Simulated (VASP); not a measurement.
Here is a VASP 6.6.1 calculation.

Contents of INCAR:

```
SYSTEM = W7S16
ALGO = Normal
EDIFF = 1E-5
EDIFFG = -0.03
ENCUT = 350
GGA = PS
IBRION = 2
ISIF = 2
ISMEAR = 0
ISPIN = 2
ISYM = 0
KPAR = 4
LASPH = .TRUE.
LCHARG = .FALSE.
LMAXMIX = 4
LORBIT = 11
LREAL = Auto
LWAVE = .FALSE.
MAGMOM = 0 0 0 0 0 0 0 0 0 0 0 0.17 0.17 0.17 0 0 0 0 0 0.17 0.17 0.17 0
NELECT = 195.0
NELM = 120
NSW = 60
NUPDOWN = 1
PREC = Accurate
SIGMA = 0.03
```

The input KPOINTS:

```
k-points
0
G
  3 3 2
  0 0 0
```

File POSCAR:

```
W7S16
1.0
    6.3064000000      0.0000000000      0.0000000000
   -3.1532000000      5.4615026064      0.0000000000
    0.0000000000      0.0000000000     12.3230000000
W S
7 16
Direct
    0.1639060000      0.8341390000      0.2478620000
    0.6671180000      0.3366510000      0.2550900000
    0.6791230000      0.8409100000      0.2521580000
    0.3322270000      0.1730680000      0.7526890000
    0.3440440000      0.6715840000      0.7503550000
    0.8274730000      0.1614240000      0.7511790000
    0.8381270000      0.6688860000      0.7451860000
    0.1690850000      0.3350220000      0.6223690000
    0.1604540000      0.8283650000      0.6219770000
    0.6600950000      0.3299980000      0.6236590000
    0.6708180000      0.8304150000      0.6264720000
    0.3390310000      0.1809840000      0.1223740000
    0.3354400000      0.6717210000      0.1223400000
    0.8303090000      0.1758130000      0.1219610000
    0.8305380000      0.6616940000      0.1244900000
    0.1658830000      0.3262580000      0.8789130000
    0.1661520000      0.8291450000      0.8742320000
    0.6675090000      0.3419460000      0.8779830000
    0.6702850000      0.8390180000      0.8780490000
    0.3270430000      0.1568760000      0.3773050000
    0.3276800000      0.6626330000      0.3714410000
    0.8291730000      0.1723270000      0.3793730000
    0.8295990000      0.6672130000      0.3771360000
```

Potentials or basis: VASP PAW PBE potentials, release 64 (W_sv, S).

Launch:

```bash
$ cat potpaw_PBE.64/W_sv/POTCAR potpaw_PBE.64/S/POTCAR > POTCAR
$ mpirun -np 4 vasp_std > vasp.out
```

Problem. Predict the energy gained by relaxing.

Solution. 32.0 meV/atom.

Final structure:
```
CELL_PARAMETERS angstrom
6.30640 0.00000 0.00000
-3.15320 5.46150 0.00000
0.00000 0.00000 12.32300
ATOMIC_POSITIONS crystal
W 0.18206 0.84245 0.25009
W 0.65663 0.32633 0.24868
W 0.65668 0.83436 0.25179
W 0.33328 0.16734 0.74999
W 0.33318 0.66757 0.75054
W 0.83352 0.16751 0.75022
W 0.83353 0.66760 0.75023
S 0.16686 0.33452 0.62298
S 0.16679 0.83363 0.62280
S 0.66727 0.33445 0.62309
S 0.66603 0.83387 0.62283
S 0.31023 0.19651 0.14058
S 0.35881 0.71871 0.11033
S 0.83360 0.18327 0.12827
S 0.83882 0.67532 0.12717
S 0.16674 0.33396 0.87749
S 0.16664 0.83487 0.87762
S 0.66621 0.33367 0.87768
S 0.66713 0.83442 0.87740
S 0.35504 0.14379 0.38891
S 0.30802 0.61413 0.35823
S 0.82508 0.15073 0.37456
S 0.83894 0.66710 0.37312
```

Caveat: the k mesh is coarse (spacing up to 0.38 Å⁻¹), so the values aren't converged; the total moment is fixed, so each spin has its own Fermi level. The run has no spin-orbit coupling, so splittings on W are missing.

The PBEsol relaxation behind this (23 atoms in its input) took 1.9 h on 4 MPI ranks of Intel Xeon Platinum 8488C (Sapphire Rapids). The host was shared with other jobs, which can slow a run.
